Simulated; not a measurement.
## Mg2ZnSb2 under changes of volume

One of the cells (24.777 Å³/atom); the others are scaled copies at fixed shape and fractional positions:

```
CELL_PARAMETERS angstrom
4.43724 0.00000 0.00000
-2.21862 3.84277 0.00000
0.00000 0.00000 7.26548
ATOMIC_POSITIONS crystal
Sb 0.33333 0.66667 0.76367
Sb 0.00000 0.00000 0.22695
Zn 0.00000 0.00000 0.62299
Mg 0.66667 0.33333 0.00969
Mg 0.33333 0.66667 0.37670
```

The cell comes from a database or a generator and needn't be the stable form of this composition.

- Program: an electronic-structure code
- Functional: PBE
- Potentials or basis: built-in PAW
- Cutoff: 420 eV (not typed: the program's choice for these potentials)
- k mesh: 7 × 7 × 4
- Occupations: fermi-dirac, width 0.05 eV
- Spin: no spin polarisation

| volume (Å³/atom) | energy over the lowest point (meV/atom) | pressure (GPa) | largest force (eV/Å) |
| --- | --- | --- | --- |
| 23.291 | 28.22 | 4.8 | 0.448 |
| 23.786 | 15.65 | 3.4 | 0.364 |
| 24.282 | 7.02 | 2.2 | 0.286 |
| 24.777 | ? | ? | ? |
| 25.273 | 0.00 | 0.2 | 0.147 |
| 25.768 | 0.94 | -0.7 | 0.090 |
| 26.264 | 4.44 | -1.5 | 0.052 |

Task: What does the run at 24.777 Å³/atom give?

Result: Energy over the lowest point 1.92 meV/atom; pressure 1.1 GPa; largest force 0.214 eV/Å.

Worked out: A Birch-Murnaghan fit of order 3 (a polynomial in V^(-2/3)) to the other rows has its minimum at 25.35 Å³/atom with B0 = V·E''(V) = 46 GPa and B' = 4.5 at fixed shape and positions, which overstates the stiffness. It gives 1.92 meV/atom at 24.777 Å³/atom, against the run's 1.92, and -dE/dV = 1.1 GPa, against 1.1.

Energies are extrapolated to zero smearing.

Run times: 7 timed runs behind this (PBE single point; inputs of 5 atoms) needed 7.2 to 10 s of wall time each (median 7.6 s), on 2 threads of Arm Neoverse V1. Launch command: `dft run input.yaml --threads 2 --pin off --max-ram 5120MiB --backend cpu --events-out ev --progress --plain --runs-dir out`. The hosts were shared with other jobs. The program was a development build.
